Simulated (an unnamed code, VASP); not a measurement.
**One calculation of TiH2, two programs**

Contents of INCAR:

```
SYSTEM = TiH2
  PREC = Accurate
  ENCUT = 500
  EDIFF = 1E-6
  ISMEAR = 0
  SIGMA = 0.05
  LREAL = .FALSE.
  LASPH = .TRUE.
  NELM = 60
  ALGO = Normal
  ISIF = 2
  LWAVE = .FALSE.
  LCHARG = .FALSE.
```

The input KPOINTS:

```
Automatic mesh
0
G
  12 12 12
  0 0 0
```

The input POSCAR:

```
TiH2
3.1064
   -0.513938964718      0.513938964718      0.686807880505
    0.513938964718     -0.513938964718      0.686807880505
    0.513938964718      0.513938964718     -0.686807880505
Ti H
1 2
Direct
    0.0000000000      0.0000000000      0.0000000000
    0.2500000000      0.7500000000      0.5000000000
    0.7500000000      0.2500000000      0.5000000000
```

The input input.yaml:

```yaml
crystal:
  lattice:
    - [-1.5965, 1.5965, 2.1335]
    - [1.5965, -1.5965, 2.1335]
    - [1.5965, 1.5965, -2.1335]
  atoms:
    - { symbol: Ti, position: [0.0, 0.0, 0.0] }
    - { symbol: H, position: [0.25, 0.75, 0.5] }
    - { symbol: H, position: [0.75, 0.25, 0.5] }
hamiltonian:
  xc: lda
  pseudopotentials: { kind: paw }
kpoints:
  mp_grid: { grid: [12, 12, 12] }
scf:
  occupations: { method: gaussian, width: 0.05 }
output:
  forces: true
  stress: true
  eigenvalues: true
```

Alike in both runs: task single point; functional LDA; k mesh 12 × 12 × 12; occupations gaussian, width 0.05 eV; no spin polarisation.

```csv
,VASP,unnamed code
version,VASP 6.6.1,unnamed code
potentials or method,"VASP PAW LDA potentials, release 64 (Ti, H)",unnamed-code PAW
plane-wave cutoff (eV),500,420
valence electrons in the cell,6,14
```

The unnamed code gave:

* gap on the k mesh at the Fermi level (eV): none
* pressure (GPa): -9.0
* largest component of the traceless stress (GPa): 0.18

**Question.** Which values does VASP return?

**Answer.** gap on the k mesh at the Fermi level (eV): none; pressure (GPa): -8.7; largest component of the traceless stress (GPa): 0.26.

A gap of «none» marks a metal or a gap that the smearing closes. The two sets of potentials don't hold the same shells in valence.

Caveats: the PAW data sets come from PBE, with cores solved anew for the run's functional, which leaves a small shift of forces and pressure (unnamed code).

Cost of the runs:

|  | VASP | unnamed code |
| --- | --- | --- |
| wall time | not given | 3.3 s |
| run on | 1 core | 1 thread |
| processor | Intel Xeon Platinum 8488C (Sapphire Rapids) | Intel Xeon at 2.3 GHz |
| launch command | `mpirun -np 1 vasp_std > vasp.out` | `dft run input.yaml --threads 1 --pin off --max-ram 3584MiB --backend cpu --events-out ev --progress --plain --runs-dir out` |

Each time is that of a single run on a host shared with other jobs, which can slow it. A time includes anything else that the run computed. The unnamed code was a development build. These times show the scale of the cost.
